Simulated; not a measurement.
Input file:

```yaml
crystal:
  lattice:
    - [0.0, 2.840289, 2.840289]
    - [2.840289, 0.0, 2.840289]
    - [2.840289, 2.840289, 0.0]
  atoms:
    - { symbol: Sn, position: [0.5, 0.5, 0.5] }
    - { symbol: S, position: [0.0, 0.0, 0.0] }
basis:
  ecutwfc: 500
kpoints:
  mp_grid: { grid: [8, 8, 8] }
hamiltonian:
  xc: r2scan
scf:
  occupations: { method: gaussian, width: 0.02 }
output:
  forces: true
  stress: true
  eigenvalues: true
```

Command:
```bash
dft run input.yaml --threads 1 --pin off --max-ram 1331MiB --backend cpu --events-out ev --progress --plain --runs-dir out
```

Theory: DFT r2SCAN, scalar-relativistic, plane waves, PAW.

From the run's log, abridged (iterations and final results):

```
SCF iter   1: F=—  HF=-6945.184754 eV  |F-HF|=—  |Δ(HF+E_count)|=         —  Δρ=4.87e-3  dr2=6.00e-3  dr2_τ=2.05e-3  ethr=1.77e-3  ⟨swp⟩=6.0  Hψ=2508  notcnv=0
SCF iter   2: F=—  HF=-6945.202186 eV  |F-HF|=—  |Δ(HF+E_count)|=   1.74e-2  Δρ=2.19e-3  dr2=2.10e-3  dr2_τ=7.70e-5  ethr=3.00e-5  ⟨swp⟩=3.0  Hψ=1078  notcnv=0
SCF iter   3: F=—  HF=-6945.202072 eV  |F-HF|=—  |Δ(HF+E_count)|=   1.13e-4  Δρ=1.00e-3  dr2=3.28e-4  dr2_τ=1.74e-5  ethr=1.05e-5  ⟨swp⟩=2.1  Hψ=622  notcnv=0
SCF iter   4: F=—  HF=-6945.202060 eV  |F-HF|=—  |Δ(HF+E_count)|=   1.24e-5  Δρ=1.18e-4  dr2=8.80e-6  dr2_τ=2.32e-7  ethr=1.64e-6  ⟨swp⟩=1.8  Hψ=521  notcnv=0
SCF iter   5: F=—  HF=-6945.202056 eV  |F-HF|=—  |Δ(HF+E_count)|=   3.94e-6  Δρ=2.78e-5  dr2=6.50e-7  dr2_τ=2.83e-8  ethr=4.40e-8  ⟨swp⟩=2.0  Hψ=689  notcnv=0
SCF iter   6: F=-6945.202056 eV  HF=-6945.202056 eV  |F-HF|=1.97e-8  |Δ(HF+E_count)|=   1.57e-7  Δρ=6.40e-6  dr2=3.22e-8  dr2_τ=7.91e-10  ethr=5.00e-10  ⟨swp⟩=6.0  Hψ=1917  notcnv=0
SCF 1 converged in 6 iterations: F = -6945.202056 eV  dr2 = 3.22e-8
SCF converged after 6 iterations
Free energy (F): -6945.202056 eV
Harris-Foulkes:  -6945.202056 eV  (|F-HF|=1.97e-8)
Internal energy: -6945.202056 eV  (E = F + TS)
E sigma→0 (E₀):  -6945.202056 eV
Fermi energy:    10.044635 eV
--- Per-component energies (eV) ---
  E_band       = -96.920084
  E_kinetic    = 292.565770
  E_local      = -1008.445795  (includes V_loc(G=0)·N_el)
  E_nonlocal   = -4.943364
  E_hartree    = 587.725574
  E_xc         = -468.330901
  E_vxc        = -200.955067  (∫ρ·V_xc dr)
  E_paw        = -4764.194642  (= ΣΔE_a)
  E_vpaw       = -361.596670  (= ΣTr[D̂ρ^β])
  E_aug_tail   = 0.000001  (compensation charges beyond the density's cutoff)
  E_vtau       = 11.001721  (kinetic-family band-sum trace: ∫τ·v_τ [+ j·A + Jᵃ·Aᵃ] dr)
  E_ewald      = -1580.204251
  E_core_change = 0.625553  (= ΣΔE_core)
  E_smearing   =  0.000000  (= −TS)
--- Forces (eV/Å), atoms counted from 1 ---
  atom   1  Sn     0.00000000     0.00000000     0.00000000
  atom   2  S      0.00000000     0.00000000     0.00000000
--- Stress (GPa, compression-positive) ---
        4.407785       0.000000       0.000000
        0.000000       4.407785       0.000000
        0.000000       0.000000       4.407785
  P = ⅓ Tr σ = 4.4078 GPa (44.078 kbar)
--- Band table (eV; the first three rows and the last of 29) ---
  k-point 0: bands = ["-12.9116", "-12.9116", "-12.9116", "-12.9039", "-12.9039", "-5.7117", "4.9890", "6.4537", "6.4537", "6.4537", "14.9356", "14.9356", "14.9356", "15.6962"]
  k-point 1: bands = ["-12.9110", "-12.9101", "-12.9101", "-12.9040", "-12.9040", "-5.5683", "3.8845", "6.4769", "6.4769", "7.4232", "13.6737", "13.8458", "13.8458", "16.0149"]
  k-point 2: bands = ["-12.9141", "-12.9141", "-12.9096", "-12.8967", "-12.8967", "-5.1752", "2.3422", "6.5506", "6.5506", "8.5678", "12.1742", "12.4095", "12.4095", "16.3783"]
  k-point 28: bands = ["-12.9476", "-12.9023", "-12.9015", "-12.9015", "-12.8771", "-3.9499", "2.1170", "3.7606", "3.7606", "8.3962", "11.5165", "14.3669", "14.3669", "17.8751"]
```

Self-consistency was reached.

The r2SCAN single point behind this (2 atoms in its input) took 3.8 s of wall time on one thread (processor not recorded). The program was a development build.
